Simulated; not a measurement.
## CuSe2: the relaxed cell by functional

The starting cell is an entry of the Crystallography Open Database, a measured cell (2009):

```
CELL_PARAMETERS angstrom
5.02520 0.00000 0.00000
0.00000 6.19410 0.00000
0.00000 0.00000 3.74470
ATOMIC_POSITIONS crystal
Cu 0.00000 0.00000 0.00000
Cu 0.50000 0.50000 0.50000
Se 0.81650 0.61510 0.00000
Se 0.18350 0.38490 0.00000
Se 0.31650 0.88490 0.50000
Se 0.68350 0.11510 0.50000
```

Atoms and cell were relaxed at zero pressure with plane-wave PAW DFT (one set of PAW datasets, made under PBE, for all functionals; 420 eV, r2SCAN 500 eV; 6×5×9 Γ-centred mesh, fermi-dirac occupations of width 0.100 eV; no spin polarisation, no spin-orbit coupling, no dispersion correction), keeping the symmetry (Pnnm, No. 58).

Four functionals were used, LDA, PBEsol, PBE and r2SCAN. Their relaxed conventional cells, unnamed:

| run | a (Å) | b (Å) | c (Å) | volume (Å³/atom) |
| --- | --- | --- | --- | --- |
| A | 4.924 | 6.041 | 3.683 | 18.26 |
| B | 5.043 | 6.235 | 3.818 | 20.01 |
| C | 4.966 | 6.101 | 3.727 | 18.82 |
| D | 5.028 | 6.181 | 3.778 | 19.57 |

Which run is LDA's and which PBE's?

A is LDA, which overbinds and gives the smallest cell, and B is PBE, as a rule the largest. Of the two between, C is PBEsol and D is r2SCAN, an order that varies from crystal to crystal. Formation energies in eV an atom: LDA -0.110, PBEsol -0.109, PBE -0.086, r2SCAN -0.135.

Caveats: each relaxation keeps the start's symmetry, so a distorted cell may lie lower; computed cells are at 0 K with fixed nuclei; formation energies are at zero smearing against the elements' usual phases under the same functional, gases as free molecules, uncorrected.

Time and hardware: 5 timed runs behind this (inputs of 6 atoms) needed 46 to 89 s of wall time each (median 75 s), on 2 threads of AMD EPYC 9R45 (Zen 5) or Arm Neoverse V2. Launch command: `dft run input.yaml --threads 2 --pin off --max-ram 5632MiB --backend cpu --events-out ev --progress --plain --runs-dir out`. The hosts were shared, so the times are rough. The program was a development build.
